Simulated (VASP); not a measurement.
Crystal: CeO2.

```
Ce O
1.0
     0.00000    2.70365    2.70365
     2.70365    0.00000    2.70365
     2.70365    2.70365    0.00000
Ce O
1 2
Direct
  0.00000 0.00000 0.00000
  0.75000 0.75000 0.75000
  0.25000 0.25000 0.25000
```

* Program: VASP 6.6.1
* Task: single point
* Functional: PBE
* Potentials or basis: VASP PAW PBE potentials, release 64 (Ce, O)
* Cutoff: 520 eV
* k mesh: 9 × 9 × 9
* Occupations: fermi-dirac, width 0.05 eV
* Spin: collinear spin, ferromagnetic start
* Starting moments: [1.0, 0.0, 0.0] μB

On this cell: pressure 5.8 GPa; largest force zero by symmetry; net moment 0.00 μB per cell; band gap on the k mesh 2.02 eV, indirect (least direct gap 2.08 eV).

The same run follows on a disturbed copy (atoms moved at random, drawn with an rms of 0.05 Å):

```
Ce O
1.0
     0.00000    2.70365    2.70365
     2.70365    0.00000    2.70365
     2.70365    2.70365    0.00000
Ce O
1 2
Direct
  0.97666 0.97858 0.02946
  0.75680 0.74764 0.75484
  0.24996 0.24353 0.25325
```

Q: What changes?

A: The energy moves by +19.8 meV/atom; pressure 6.9 GPa; largest force 0.918 eV/Å; net moment 0.00 μB per cell; band gap on the k mesh 2.03 eV, indirect (least direct gap 2.07 eV).

Forces in eV/Å, atoms in the order of the input:
```
Ce  -0.147  0.039  0.905
O   -0.020 -0.123 -0.620
O    0.167  0.084 -0.286
```

Stress tensor (GPa, compression positive):
```
7.08 0.29 0.10
0.29 7.11 0.14
0.10 0.14 6.65
```

Caveats: the magnetic or orbital state may not be the lowest; spin-orbit coupling is left out, which moves the levels of the heavy elements; an odd mesh through Γ misses points on the zone boundary, where band edges often lie; without U or exact exchange the f levels are misplaced, which can shift volumes.

Of two timed runs behind this (PBE single point; inputs of 3 atoms), the shorter took 61 s of wall time and the longer 9.9 min, on one MPI rank of AMD EPYC 9R45 (Zen 5). Launch command: `mpirun -np 1 vasp_std > vasp.out`. The hosts were shared with other jobs.
